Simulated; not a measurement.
# CsHSO$_{3}$ (R3m)

The calculation used an electronic-structure code, DFT r2SCAN, scalar-relativistic, plane waves, PAW.

Settings: cutoff 500 eV, Γ-centred mesh 6×6×6 on the computed 6-atom cell, Gaussian smearing of 0.02 eV; no spin polarisation.

The structure is relaxed at this level of theory with its symmetry kept. Whether it is the stable form of this composition wasn't checked.

It takes space group R3m (No. 160, trigonal). The conventional cell has a = 6.339 Å, b = 6.339 Å, c = 8.676 Å, α = 90.00°, β = 90.00°, γ = 120.00°. Around Cs (site symmetry 3m) lie 9 O at 3.23 to 3.25 Å and 4 H at 3.47 to 3.70 Å. Around H (site symmetry 3m) lie 1 S at 1.35 Å. S (site symmetry 3m) has 1 H at 1.35 Å and 3 O at 1.46 Å as nearest neighbours. O (site symmetry m) has 1 S at 1.46 Å as nearest neighbours.

```
Volume per atom                                                                                                                             : 16.77 Å³
Formation energy from the elements' standard states (uncorrected)                                                                           : -1.536 eV/atom
Generalised Kohn–Sham band gap                                                                                                              : 6.68 eV, direct at T
Löwdin character of the top 1 eV of the valence band                                                                                        : O 2p 91 %
Löwdin character of the lowest 1 eV of the conduction band                                                                                  : Cs 6s 24 %, H 1s 14 %, S 3p 13 %, O 2p 10 %, S 3s 9 %, unprojected 24 %
Electron masses at the edge by Cartesian direction of the standard setting (m_e; degenerate bands sorted by energy; no spin-orbit coupling) : x: 0.81; y: 0.81; z: 0.98
Hole masses at the edge by Cartesian direction of the standard setting (m_e; degenerate bands sorted by energy; no spin-orbit coupling)     : x: 6.3; y: 6.3; z: 8.2
Bulk modulus                                                                                                                                : 16.4 GPa
Its pressure derivative                                                                                                                     : 8.7
Bader charges (e)                                                                                                                           : Cs (1 in the cell) 0.91, H (1 in the cell) 0.00, S (1 in the cell) 3.40, O (3 in the cell) -1.44
```

Spin-orbit coupling is left out, which matters for the bands of heavy elements.

Cost: 8 runs of about 27 core-minutes in all, on AMD EPYC (Zen 3) (shared hosts).